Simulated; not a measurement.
**AlH3 with Sc replacing Al — gradients around a point defect**

Defect: Sc replacing Al, neutral cell, 32 atoms; a supercell of AlH3 (space group R-3c) built from an entry of the Crystallography Open Database (COD), with all atoms left at the host's positions.

Space group R-3:H (No. 148); a = 8.8618, c = 11.7744 Å, γ = 120.00°.

```
site  Wyckoff  site symmetry       x       y       z
  Sc       3a            -3.  0.0000  0.0000  0.0000
 Al2       9e             -1  0.1667  0.8333  0.3333
 Al5       3b            -3.  0.0000  0.0000  0.5000
 Al6       9d             -1  0.8333  0.1667  0.1667
  H9      18f              1  0.9807  0.1473  0.5833
 H10      18f              1  0.4807  0.6473  0.5833
 H11      18f              1  0.9807  0.6473  0.5833
 H12      18f              1  0.8140  0.8140  0.2500
```

One atom of each set is listed; the run and its k-mesh use a cell of 32 atoms with edges of 6.45, 6.45, 6.45 Å.

The numbers come from a DFT calculation (PBE, plane waves and PAW, scalar-relativistic, 420 eV cutoff, Γ-centred 3×3×3 k-points, Fermi–Dirac smearing 0.01 eV).

C_Q = eQV_zz/h, which is 24.18 MHz for Q = 1 b and V_zz = 10²¹ V/m²; η = (V_xx − V_yy)/V_zz.

Moments used: Q(45Sc) = -220.0 mb; Q(2H) = 2.858 mb; Q(27Al) = 146.6 mb.

The last gradient column comes from a run on the pure host: its own cell of 8 atoms at the same lattice, PBE, 9×9×9 k-points, atoms as given. Small differences can come from the two k-meshes.

Problem. What gradients do the nuclei at and around the defect feel?

Solution. The run is not spin-polarised.

| site | atoms alike | distance (Å) | to the next image (Å) | V_zz (10²¹ V/m²) | η | C_Q (MHz) | V_zz (η) in the pure host |
| --- | --- | --- | --- | --- | --- | --- | --- |
| Sc | 1 | 0.00 | 6.45 | -0.22 | 0.00 | 1.15 | Al -0.025 (0.00) |
| H10 | 6 | 1.71 | 4.87 | 1.47 | 0.15 | 0.102 | 1.32 (0.15) |
| H11 | 6 | 3.20 | 4.05 | 1.31 | 0.16 | 0.091 | 1.32 (0.15) |
| Al6 | 3 | 3.22 | 3.22 | -0.85 | 0.05 | -3.00 | -0.025 (0.00) |
| H12 | 6 | 3.37 | 3.91 | 1.31 | 0.15 | 0.091 | 1.32 (0.15) |
| H9 | 6 | 4.19 | 4.87 | 1.31 | 0.15 | 0.091 | 1.32 (0.15) |
| Al2 | 3 | 4.43 | 4.43 | 0.049 | 0.88 | 0.173 | -0.025 (0.00) |
| Al5 | 1 | 5.48 | 5.48 | -0.047 | 0.00 | -0.167 | -0.025 (0.00) |

Against the pure host, among the host's own atoms, the gradient tensor moves most on Al6 at 3.22 Å, by 0.85 along its most changed direction (V_zz from -0.025 to -0.85); on Al5, the farthest listed (5.48 Å), it moves by 0.02.

The impurity has 6 H at 1.71 Å.

The defect repeats with the cell of 32 atoms, so it feels its images. Al6, Al2 and Al5 lie about as near to a second image as to the first, so V_zz and η there (zeros too) aren't those beside a lone defect. The cell keeps the host's lattice, and with the defect in it the PBE pressure is 7 GPa. The neighbours have not yet relaxed around the defect (largest force 2.3 eV/Å), and relaxing can change the values around it severalfold.

The run took 14 s of wall time (14 s of CPU time) and 0.51 GiB at its peak, on 1 thread of Arm Neoverse V1 (aarch64; 8 cores open to the job, memory cap 2.5 GiB, no GPU), a shared host with a load of 0.7 a core.
